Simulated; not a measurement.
The system is InTe.

```
CELL_PARAMETERS angstrom
0.00000 3.08000 3.08000
3.08000 0.00000 3.08000
3.08000 3.08000 0.00000
ATOMIC_POSITIONS crystal
Te 0.50000 0.50000 0.50000
In 0.00000 0.00000 0.00000
```

Base run:

- Program: an electronic-structure code
- Functional: PBEsol
- Potentials or basis: all-electron LAPW, non-relativistic
- Cutoff: 198 eV (chosen from the basis error)
- Basis error allowed: 0.001 eV/atom
- k mesh: 8 × 8 × 8
- Occupations: fermi-dirac, width 0.05 eV
- Spin: no spin polarisation

Its results: pressure 1.0 GPa.

**Question.** The run is repeated on the same cell with these changes: potentials or basis from all-electron LAPW, non-relativistic to all-electron LAPW, scalar-relativistic. What comes out?

**Answer.** Pressure 0.2 GPa.

Caveats: relativity is left out, which matters for the heavier elements (some runs).

Cost: two timed runs behind this (PBEsol band structure; inputs of 2 atoms) needed 12 s of wall time each, on one thread of Arm Neoverse V1. The hosts were shared, so the times are rough. The program was a development build.
